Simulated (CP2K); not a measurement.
The system is GaAs.

```
CELL_PARAMETERS angstrom
3.99359 0.00000 0.00000
-1.99680 3.45855 0.00000
0.00000 0.00000 6.58611
ATOMIC_POSITIONS crystal
As 0.66667 0.33333 0.87402
As 0.33333 0.66667 0.37402
Ga 0.66667 0.33333 0.49998
Ga 0.33333 0.66667 0.99998
```

Measurements of this composition are mostly on another form, of space group No. 216.

Base run:

| Quantity | Value |
| --- | --- |
| Program | CP2K 2026.2 |
| Functional | AM05 |
| Potentials or basis | POTENTIAL_UZH As GTH-PBE-q5, Ga GTH-PBE-q13; TZVP-MOLOPT-PBE-GTH basis |
| Density cutoff | 9184 eV |
| k mesh | 8 × 8 × 4 |
| Occupations | fermi-dirac, width 0.05 eV |
| Spin | no spin polarisation |

Its results: band gap on the k mesh 0.35 eV, direct; pressure 1.3 GPa; largest force 0.012 eV/Å.

After a change of settings the same cell gave: band gap on the k mesh 0.20 eV, direct; pressure 0.2 GPa; largest force 0.013 eV/Å. Which change was it?
A. functional from AM05 to r2SCAN
B. functional from AM05 to LDA
C. functional from AM05 to PBEsol

B.

LDA binds more tightly than AM05, so the same cell stands under less pressure.

Caveats: the potentials were made for another functional, which shifts forces and pressure; the basis of atomic orbitals isn't converged, which shifts pressures, moduli and gaps.

Runs at the PBE level aren't shown here.

Time and hardware: 6 timed runs behind this (inputs of 4 atoms) took 46 s to 2.2 min of wall time each (median 55 s), on one thread of Arm Neoverse V2. Of these: LDA single point, 46 s; PBEsol single point, 47 s; AM05 single point, 52 s; r2SCAN single point, 2.2 min. The times give a sense of scale, and aren't a controlled comparison. The hosts were shared, so the times are rough.
